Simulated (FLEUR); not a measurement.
SnSb: single point with PBE

Crystal: SnSb.

```
CELL_PARAMETERS angstrom
0.00000 3.06500 3.06500
3.06500 0.00000 3.06500
3.06500 3.06500 0.00000
ATOMIC_POSITIONS crystal
Sb 0.49984 0.50288 0.50096
Sn 0.99172 0.00698 0.00747
```

The cell isn't the ideal one: atoms moved at random, drawn with an rms of 0.05 Å.

```
Program                  : FLEUR MaX-R8.1 (later development tree)
Task                     : single point
Functional               : PBE
Potentials or basis      : all-electron
Basis                    : FLAPW
Kmax                     : 3.8 1/bohr
k mesh                   : 8 × 8 × 8
Occupations              : fermi-dirac, width 0.05 eV
Spin                     : no spin polarisation
Gmax                     : 11.8 1/bohr
Muffin-tin radii         : Sb 2.6, Sn 2.6 bohr
lmax                     : Sb 11, Sn 11
Local orbitals a species : Sb 6, Sn 5
Max iterations           : 60
Mixing factor            : 0.05
Mixer                    : Anderson
Mixer history            : 15
Density convergence      : 1e-05 me/bohr^3
```

```json
{"Largest force": "0.072 eV/Å", "Band gap on the k mesh": "none (metal or under the smearing width)", "Valence electrons inside the program's atomic spheres": "Sb 19.00; Sn 20.08 (radii Sb 2.6, Sn 2.6 bohr)"}
```

Forces in eV/Å, atoms in the order of the input:
```
Sb   0.067 -0.010 -0.025
Sn  -0.067  0.010  0.025
```

Levels at points of the mesh, in eV from the Fermi level:
```
           k point  band 18  band 19  band 20  band 21  band 22  band 23  band 24  band 25  band 26  band 27
(0.00, 0.00, 0.00)   -11.65    -2.33    -0.72    -0.72    -0.72     4.63     4.63     4.65     5.51     5.53
(0.00, 0.00, 0.50)    -9.47    -7.98    -0.12    -0.11     0.99     1.00     1.33     1.70     9.46    10.12
(0.00, 0.50, 0.00)    -9.47    -7.98    -0.12    -0.11     1.00     1.00     1.33     1.70     9.47    10.12
(0.00, 0.50, 0.50)    -9.08    -5.49    -5.03    -2.82    -2.82     2.63     6.90     6.90     9.18    10.72
(0.50, 0.00, 0.00)    -9.47    -7.97    -0.12    -0.11     0.99     1.00     1.33     1.70     9.46    10.13
(0.50, 0.00, 0.50)    -9.08    -5.45    -5.06    -2.82    -2.82     2.62     6.90     6.90     9.18    10.72
(0.50, 0.50, 0.00)    -9.08    -5.46    -5.06    -2.82    -2.82     2.62     6.90     6.90     9.18    10.72
(0.50, 0.50, 0.50)    -9.47    -7.98    -0.12    -0.12     1.00     1.00     1.34     1.69     9.47    10.11
```

Core levels (eV from the Fermi level):
| atom | levels |
| --- | --- |
| 1 Sb | 1s1/2 -30281.0, 2s1/2 -4602.6, 2p1/2 -4305.5, 2p3/2 -4053.7, 3s1/2 -898.7, 3p1/2 -777.3, 3p3/2 -730.8, 4s1/2 -144.0, 3d3/2 -516.5, 3d5/2 -506.8 |
| 2 Sn | 1s1/2 -28991.2, 2s1/2 -4371.6, 2p1/2 -4083.1, 2p3/2 -3852.4, 3s1/2 -840.0, 3p1/2 -722.9, 3p3/2 -680.7, 3d3/2 -473.7, 3d5/2 -465.0 |

Wall time 23 min on 1 thread of Intel(R) Xeon(R) Platinum 8488C (Sapphire Rapids), with other jobs on the host, peak memory 0.31 GiB.

The run has no spin-orbit coupling, so splittings on Sb are missing.
